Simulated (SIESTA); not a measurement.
The system is SrNbO3.

```
Nb Sr O
1.0
     4.06969    0.00000    0.00000
     0.00000    4.06969    0.00000
     0.00000    0.00000    4.06969
Nb Sr O
1 1 3
Direct
  0.00000 0.00000 0.00000
  0.50000 0.50000 0.50000
  0.50000 0.00000 0.00000
  0.00000 0.00000 0.50000
  0.00000 0.50000 0.00000
```

The cell comes from a database or a generator and needn't be the stable form of this composition.

Base run:

| Quantity | Value |
| --- | --- |
| Program | SIESTA 5.4.2 |
| Functional | BLYP |
| Potentials or basis | PseudoDojo 0.4 standard (PBE files) |
| Basis | DZP (energy shift 0.003 Ry; two zetas on semicore shells; d shell added on Sr) |
| Grid cutoff | 800 Ry |
| Energy shift | 0.003 Ry |
| k mesh | 7 × 7 × 7 |
| Occupations | fermi-dirac, width 0.05 eV |
| Spin | no spin polarisation |

Its results: band gap on the k mesh none (metal or under the smearing width); pressure 8.0 GPa.

Question: The run is repeated on the same cell with these changes: functional from BLYP to LDA; potentials or basis from PseudoDojo 0.4 standard (PBE files) to PseudoDojo 0.4 standard (LDA files). What comes out?

Answer: Band gap on the k mesh none (metal or under the smearing width); pressure -7.6 GPa.

Caveats: the basis of atomic orbitals isn't converged, which shifts pressures, moduli and gaps; an odd number of electrons without spin polarisation forces a metal; a magnetic or distorted state may lie lower; the potentials were made for another functional, which shifts forces and pressure (some runs).

Not every run made on this cell is shown here.

Wall times with 5 atoms in the input: LDA band structure, 4.6 min; BLYP band structure, 6.5 min. They ran on one thread of Intel Xeon at 2.5 GHz (Skylake/Cascade Lake). Launch command: `siesta SrNbO3.fdf > SrNbO3.out 2>&1`. Each time covers all that its run computed. The hosts were shared with other jobs.
